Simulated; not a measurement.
# AlP: stiffness from strained cells, part 3 of 4

Aim: the elastic tensor from the stress of slightly strained cells, and the moduli that follow. Runs: cell and atoms relaxed (PAW); reference run (PAW); cell relaxed at 10 GPa (PAW); at 10 GPa (PAW).

DFT PBEsol. Earlier steps stand in the parts before.

## (4) Cell relaxed at 10 GPa, PAW

The COD entry's cell or inner coordinates are ideal or old and differ from later refinements, so a difference from it is no clean test against experiment.

Contents of input.yaml:

```yaml
crystal:
  lattice:
    - [0.0, 2.73512181386, 2.73512181386]
    - [2.73512181386, 0.0, 2.73512181386]
    - [2.73512181386, 2.73512181386, 0.0]
  atoms:
    - { symbol: Al, position: [0.0, 0.0, 0.0] }
    - { symbol: P, position: [0.75, 0.75, 0.75] }
kpoints:
  mp_grid: { grid: [8, 8, 8] }
scf:
  occupations: { method: fixed }
hamiltonian:
  xc: pbesol
  pseudopotentials: { kind: paw }
relax:
  f_tol: 0.002
  max_steps: 80
  cell: { p_target: 10 }
output:
  forces: true
  stress: true
```

Launch:

```bash
$ dft run input.yaml --threads 1 --pin off --max-ram 2560MiB --backend cpu --events-out ev --progress --plain --runs-dir out
```

Log:

```text
Engine: dft
Pseudopotentials: kind: paw
Pseudopotential: Al, paw, valence charge 3, recommended cutoff 420 eV (normal), Al.paw
Pseudopotential: P, paw, valence charge 5, recommended cutoff 420 eV (normal), P.paw
Functional definition: PBEsol
  exchange = pbesol_x
  correlation = pbesol_c
Crystal: 2 atoms, lattice volume = 40.922 Å³
Basis set: ecut = 420 eV, 821 PW (Γ), exchange–correlation on 54×54×54 points (8 copies of the dense FFT grid, shifted against one another)
Bands: 8, of which v1, the nominal top of the filled ones, is band 4 counted from 1 (3 counted from 0)
Symmetry: 24 space group operations
Space group: F-43m (ITA 216), of the structure as read, at distance tolerance 3.4e-5 Å
k-points: 29 of 512 (time reversal used)
Non-local potential: Al, projectors of the file, l = 0: 2, l = 1: 2, l = 2: 1
Non-local potential: P, projectors of the file, l = 0: 2, l = 1: 2, l = 2: 2
PAW form: soft (Blöchl's): semilocal exchange-correlation on the pseudo side does not see the compensation charge
PAW frozen core: Al, regenerated for the run's functional, and the local potential with it (the file was generated under x = pbe(κ = 0.804, μ = 0.2195149727645171), c = pbe(β = 0.06672455060314922))
PAW frozen core: P, regenerated for the run's functional, and the local potential with it (the file was generated under x = pbe(κ = 0.804, μ = 0.2195149727645171), c = pbe(β = 0.06672455060314922))
PAW one-centre angular grid: Al, 110 points (default); XC on 64 Gauss nodes
PAW one-centre angular grid: P, 110 points (default); XC on 64 Gauss nodes
Initial density: superposition of atomic densities (neutral atoms: chi_scale 0, normalization atom), corrected by the library's trained network
Initial wavefunctions: pseudopotential atomic-orbital guess
Functional: x = pbesol(κ = 0.804, μ = 0.12345679012345678), c = pbesol(β = 0.046)
SCF iter   1: F=—  HF=-1265.737098 eV  |F-HF|=—  |Δ(HF+E_count)|=         —  Δρ=3.58e-3  dr2=9.39e-3  ethr=1.77e-3  ⟨swp⟩=5.3  Hψ=1696  notcnv=0  defer=51
preconditioner: auto → none  [insulator: Δε(μ)=1.394 eV  Ē_g=9.865 eV  n_scr=8 (ndim 8)  ℏωp=16.4 eV  f_vac=0.000  ε∞_Penn≈3.8]
SCF iter   2: F=—  HF=-1265.734463 eV  |F-HF|=—  |Δ(HF+E_count)|=   2.64e-3  Δρ=1.05e-3  dr2=4.60e-4  ethr=1.17e-4  ⟨swp⟩=2.9  Hψ=614  notcnv=0  defer=52
SCF iter   3: F=—  HF=-1265.734471 eV  |F-HF|=—  |Δ(HF+E_count)|=   8.37e-6  Δρ=3.98e-4  dr2=6.10e-5  ethr=5.75e-6  ⟨swp⟩=2.5  Hψ=341  notcnv=0  defer=56
SCF iter   4: F=—  HF=-1265.734473 eV  |F-HF|=—  |Δ(HF+E_count)|=   2.33e-6  Δρ=5.47e-5  dr2=7.18e-7  ethr=7.62e-7  ⟨swp⟩=2.2  Hψ=335  notcnv=0  defer=49
iter 5 did not close the SCF: its close was put off for the readings that it lacked (scf_convergence_deferred on its scf_iter line)
SCF iter   5: F=-1265.734474 eV  HF=-1265.734474 eV  |F-HF|=2.38e-9  |Δ(HF+E_count)|=   4.50e-7  Δρ=3.05e-6  dr2=3.54e-9  ethr=8.98e-9  ⟨swp⟩=2.5  Hψ=331  notcnv=0  defer=49
SCF iter   6: F=-1265.734474 eV  HF=-1265.734474 eV  |F-HF|=9.09e-13  |Δ(HF+E_count)|=   4.59e-9  Δρ=5.28e-7  dr2=7.47e-11  ethr=4.42e-11  ⟨swp⟩=2.4  Hψ=816  notcnv=0
SCF 1 converged in 6 iterations: F = -1265.734474 eV  dr2 = 7.47e-11
relax step   1: F+E_penalty+E_count = -1265.73447378 eV  Δ(F+E_penalty+E_count) = +0.000e0 eV  max|allowed force component| = 1.943e-16 eV/Å  Δτ_max = 0.0000 Å  P = +0.013 GPa  Ω = 40.922 Å³  (6 SCF iters, dr2 threshold 1.00e-7 eV, accepted)
Crystal: 2 atoms, lattice volume = 37.503 Å³
Basis set: ecut = 420 eV, 725 PW (Γ), exchange–correlation on 54×54×54 points (8 copies of the dense FFT grid, shifted against one another)
Initial density: handed on by an earlier stage of this run
Initial wavefunctions: those handed on with the density
iter 1 solved again at ethr=1.87e-4 eV; its pass at ethr=3.10e-3 eV (dr2=1.49e-2 eV) is discarded
SCF iter   1: F=—  HF=-1265.650853 eV  |F-HF|=—  |Δ(HF+E_count)|=         —  Δρ=5.06e-3  dr2=1.52e-2  ethr=1.87e-4  ⟨swp⟩=2.0  Hψ=1848  notcnv=0  defer=15
automatic band count: iteration 1 solves 7 bands in place of 8: the levels show a gap, and the empty bands left out lie too high to hold charge; the band table lists the bands solved (type scf.n_extra_bands for more)
preconditioner: auto → none  [insulator: Δε(μ)=1.346 eV  Ē_g=9.624 eV  n_scr=8 (ndim 8)  ℏωp=17.2 eV  f_vac=0.000  ε∞_Penn≈4.2]
SCF iter   2: F=—  HF=-1265.645181 eV  |F-HF|=—  |Δ(HF+E_count)|=   5.67e-3  Δρ=1.68e-3  dr2=1.12e-3  ethr=1.87e-4  ⟨swp⟩=2.9  Hψ=379  notcnv=0  defer=24
SCF iter   3: F=—  HF=-1265.644750 eV  |F-HF|=—  |Δ(HF+E_count)|=   4.31e-4  Δρ=4.20e-4  dr2=7.56e-5  ethr=1.40e-5  ⟨swp⟩=3.2  Hψ=362  notcnv=0  defer=25
SCF iter   4: F=—  HF=-1265.644736 eV  |F-HF|=—  |Δ(HF+E_count)|=   1.42e-5  Δρ=9.14e-5  dr2=2.13e-6  ethr=9.45e-7  ⟨swp⟩=2.1  Hψ=319  notcnv=0  defer=22
SCF iter   5: F=-1265.644736 eV  HF=-1265.644736 eV  |F-HF|=4.59e-10  |Δ(HF+E_count)|=   2.83e-7  Δρ=4.86e-6  dr2=8.76e-9  ethr=2.50e-9  ⟨swp⟩=5.1  Hψ=714  notcnv=0
SCF 2 converged in 5 iterations: F = -1265.644736 eV  dr2 = 8.76e-9
relax step   2: F+E_penalty+E_count = -1265.64473590 eV  Δ(F+E_penalty+E_count) = +8.974e-2 eV  max|allowed force component| = 9.714e-17 eV/Å  Δτ_max = 0.0000 Å  P = +9.107 GPa  Ω = 37.503 Å³  energy of the carried Pulay correction = +7.377e-4 eV  (5 SCF iters, dr2 threshold 2.00e-7 eV, accepted)
Crystal: 2 atoms, lattice volume = 37.198 Å³
iter 1 solved again at ethr=1.85e-6 eV; its pass at ethr=3.10e-3 eV (dr2=1.48e-4 eV) is discarded
SCF iter   1: F=—  HF=-1265.626553 eV  |F-HF|=—  |Δ(HF+E_count)|=         —  Δρ=5.02e-4  dr2=1.50e-4  ethr=1.85e-6  ⟨swp⟩=2.3  Hψ=1734  notcnv=0  defer=24
automatic band count: iteration 1 solves 7 bands in place of 8: the levels show a gap, and the empty bands left out lie too high to hold charge; the band table lists the bands solved (type scf.n_extra_bands for more)
preconditioner: auto → none  [insulator: Δε(μ)=1.258 eV  Ē_g=9.630 eV  n_scr=8 (ndim 8)  ℏωp=17.2 eV  f_vac=0.000  ε∞_Penn≈4.2]
SCF iter   2: F=—  HF=-1265.626504 eV  |F-HF|=—  |Δ(HF+E_count)|=   4.89e-5  Δρ=1.66e-4  dr2=1.09e-5  ethr=1.85e-6  ⟨swp⟩=2.5  Hψ=329  notcnv=0  defer=24
SCF iter   3: F=—  HF=-1265.626500 eV  |F-HF|=—  |Δ(HF+E_count)|=   3.84e-6  Δρ=4.25e-5  dr2=7.37e-7  ethr=1.36e-7  ⟨swp⟩=2.0  Hψ=287  notcnv=0  defer=25
SCF iter   4: F=-1265.626500 eV  HF=-1265.626500 eV  |F-HF|=3.07e-9  |Δ(HF+E_count)|=   1.32e-7  Δρ=8.95e-6  dr2=2.00e-8  ethr=2.50e-9  ⟨swp⟩=5.0  Hψ=706  notcnv=0
SCF 3 converged in 4 iterations: F = -1265.626500 eV  dr2 = 2.00e-8
relax step   3: F+E_penalty+E_count = -1265.62650003 eV  Δ(F+E_penalty+E_count) = +1.824e-2 eV  max|allowed force component| = 7.864e-17 eV/Å  Δτ_max = 0.0000 Å  P = +10.122 GPa  Ω = 37.198 Å³  energy of the carried Pulay correction = +8.067e-4 eV  (4 SCF iters, dr2 threshold 2.00e-7 eV, accepted)
Crystal: 2 atoms, lattice volume = 37.234 Å³
iter 1 solved again at ethr=2.74e-8 eV; its pass at ethr=3.10e-3 eV (dr2=2.19e-6 eV) is discarded
SCF iter   1: F=—  HF=-1265.628783 eV  |F-HF|=—  |Δ(HF+E_count)|=         —  Δρ=6.14e-5  dr2=2.20e-6  ethr=2.74e-8  ⟨swp⟩=2.3  Hψ=1655  notcnv=0  defer=10
automatic band count: iteration 1 solves 7 bands in place of 8: the levels show a gap, and the empty bands left out lie too high to hold charge; the band table lists the bands solved (type scf.n_extra_bands for more)
preconditioner: auto → none  [insulator: Δε(μ)=1.252 eV  Ē_g=9.622 eV  n_scr=8 (ndim 8)  ℏωp=17.2 eV  f_vac=0.000  ε∞_Penn≈4.2]
SCF iter   2: F=—  HF=-1265.628786 eV  |F-HF|=—  |Δ(HF+E_count)|=   3.18e-6  Δρ=1.90e-5  dr2=1.47e-7  ethr=2.74e-8  ⟨swp⟩=2.6  Hψ=328  notcnv=0  defer=10
SCF iter   3: F=-1265.628786 eV  HF=-1265.628786 eV  |F-HF|=4.21e-9  |Δ(HF+E_count)|=   6.48e-8  Δρ=4.43e-6  dr2=8.16e-9  ethr=4.69e-10  ⟨swp⟩=5.0  Hψ=714  notcnv=0
SCF 4 converged in 3 iterations: F = -1265.628786 eV  dr2 = 8.16e-9
relax step   4: F+E_penalty+E_count = -1265.62878602 eV  Δ(F+E_penalty+E_count) = -2.286e-3 eV  max|allowed force component| = 4.626e-17 eV/Å  Δτ_max = 0.0000 Å  P = +9.999 GPa  Ω = 37.234 Å³  energy of the carried Pulay correction = +7.984e-4 eV  (3 SCF iters, dr2 threshold 3.75e-8 eV, accepted)
Initial wavefunctions: pseudopotential atomic-orbital guess (no wavefunctions were taken with the density)
iter 1 solved again at ethr=1.31e-7 eV; its pass at ethr=3.10e-3 eV (dr2=1.04e-5 eV) is discarded
SCF iter   1: F=—  HF=-1265.628286 eV  |F-HF|=—  |Δ(HF+E_count)|=         —  Δρ=5.81e-5  dr2=1.20e-7  ethr=1.31e-7  ⟨swp⟩=3.2  Hψ=2452  notcnv=0  defer=56
preconditioner: auto → none  [insulator: Δε(μ)=1.253 eV  Ē_g=10.349 eV  n_scr=8 (ndim 8)  ℏωp=17.2 eV  f_vac=0.000  ε∞_Penn≈3.8]
SCF iter   2: F=—  HF=-1265.628291 eV  |F-HF|=—  |Δ(HF+E_count)|=   4.93e-6  Δρ=2.92e-5  dr2=3.01e-8  ethr=1.50e-9  ⟨swp⟩=2.6  Hψ=364  notcnv=0  defer=49
SCF iter   3: F=—  HF=-1265.628292 eV  |F-HF|=—  |Δ(HF+E_count)|=   2.40e-7  Δρ=1.38e-6  dr2=5.96e-10  ethr=3.77e-10  ⟨swp⟩=2.2  Hψ=343  notcnv=0  defer=50
SCF iter   4: F=—  HF=-1265.628292 eV  |F-HF|=—  |Δ(HF+E_count)|=  4.62e-11  Δρ=3.65e-7  dr2=2.19e-11  ethr=7.45e-12  ⟨swp⟩=2.3  Hψ=356  notcnv=0  defer=49
SCF iter   5: F=-1265.628292 eV  HF=-1265.628292 eV  |F-HF|=4.55e-13  |Δ(HF+E_count)|=  2.11e-11  Δρ=4.42e-8  dr2=3.40e-13  ethr=1.00e-12  ⟨swp⟩=6.1  Hψ=888  notcnv=0
SCF 5 converged in 5 iterations: F = -1265.628292 eV  dr2 = 3.40e-13
relax step   5: F+E_penalty+E_count = -1265.62829164 eV  Δ(F+E_penalty+E_count) = +4.944e-4 eV  max|allowed force component| = 6.014e-17 eV/Å  Δτ_max = 0.0000 Å  P = +9.975 GPa  Ω = 37.234 Å³  stress off target by 2.51e-2 GPa  SCF on the basis re-selected at this cell (its energy is not comparable with the rows above)  (5 SCF iters)
basis re-selected at this cell: Δ(F+E_penalty+E_count) = +4.944e-4 eV, ΔP = -0.024 GPa vs the last step (what re-selecting the basis moved, of the pressure what is left beyond the Pulay correction that the steps carried, after the strain that the cell walked since its last selection, with what the two solves' SCF thresholds leave and, on support functions, any second-order correction that the steps lacked; it is no measure of the basis error at this ecutwfc). This SCF's stress stands 2.51e-2 GPa from its target on what of the cell is left free (relax.cell.stress_tol is 5.00e-2 GPa) and its largest allowed force component is 6.01e-17 eV/Å (relax.f_tol is 2.00e-3 eV/Å): within both
SCF converged after 5 iterations
Free energy (F): -1265.628292 eV
Harris-Foulkes:  -1265.628292 eV  (|F-HF|=4.55e-13)
Internal energy: -1265.628292 eV  (E = F + TS)
E sigma→0 (E₀):  -1265.628292 eV
Fermi energy:    5.884671 eV
--- Per-component energies (eV) ---
  E_band       = 9.591523
  E_kinetic    = 96.703274
  E_local      = -75.557059  (includes V_loc(G=0)·N_el)
  E_nonlocal   = 45.863889
  E_hartree    = 22.986367
  E_xc         = -101.823408
  E_vxc        = -91.632074  (∫ρ·V_xc dr)
  E_paw        = -1009.453786  (= ΣΔE_a)
  E_vpaw       = -11.759239  (= ΣTr[D̂ρ^β])
  E_aug_tail   = 0.000000  (compensation charges beyond the density's cutoff)
  E_ewald      = -244.412804
  E_core_change = 0.065235  (= ΣΔE_core)
  E_smearing   = -0.000000  (= −TS)
  E_closure    = 0.000000  (closes the sum)
  Σ components = -1265.628292   (vs F -1265.628292, Δ=0.00e0)
--- Forces (eV/Å), atoms counted from 1 ---
  atom   1  Al    -0.00000000     0.00000000    -0.00000000
  atom   2  P      0.00000000     0.00000000    -0.00000000
  max |Σ_I F_I| component: 4.16e-17 eV/Å
--- Stress (GPa, compression-positive) ---
        9.974867      -0.000000      -0.000000
       -0.000000       9.974867       0.000000
       -0.000000      -0.000000       9.974867
  P = ⅓ Tr σ = 9.9749 GPa (99.749 kbar)
--- Relaxed structure (4 steps of the walk, 4 accepted, 1 SCFs on fresh bases) ---
  F+E_penalty+E_count = -1265.62829164 eV   max|allowed force component| = 6.014e-17 eV/Å   (the final SCF, on the basis selected at the relaxed cell)
  cell:  # Å, volume = 37.2341 Å³
    - [-4.4839273889481195e-33, 2.650353183815075, 2.650353183815075]
    - [2.650353183815075, -6.369215041119491e-34, 2.650353183815075]
    - [2.650353183815075, 2.650353183815075, 6.7004142232577e-33]
  atoms:
    - { symbol: Al, position: [-3.638096846574326e-34, -5.867898139636006e-35, -6.689403879185051e-34] }
    - { symbol: P, position: [0.7499999999999998, 0.7499999999999998, 0.7499999999999998] }
```

Wall time 4.7 s (1 thread of Arm Neoverse V1, shared host); peak memory 0.28 GiB.

Step by step:

| step | energy from step 1 (eV/cell) | largest force component (eV/Å) | pressure (GPa) | volume (Å³) |
| --- | --- | --- | --- | --- |
| 1 | 0.0000 | 0.0000 | 0.01 | 40.92 |
| 2 | 0.0897 | 0.0000 | 9.11 | 37.50 |
| 3 | 0.1080 | 0.0000 | 10.12 | 37.20 |
| 4 | 0.1057 | 0.0000 | 10.00 | 37.23 |
| 5 | 0.1062 | 0.0000 | 9.97 | 37.23 |

Step 1 is the start. Step 5 repeats the geometry before on a plane-wave basis chosen anew for that cell, so the energy can jump there without any move; the table keeps such jumps.

| input's cell | before | after | change |
| --- | --- | --- | --- |
| a (Å) | 3.868 | 3.748 | -3.1 % |
| b (Å) | 3.868 | 3.748 | -3.1 % |
| c (Å) | 3.868 | 3.748 | -3.1 % |
| volume (Å³/atom) | 20.46 | 18.62 | -9.0 % |

(Continued in part 4 of 4.)
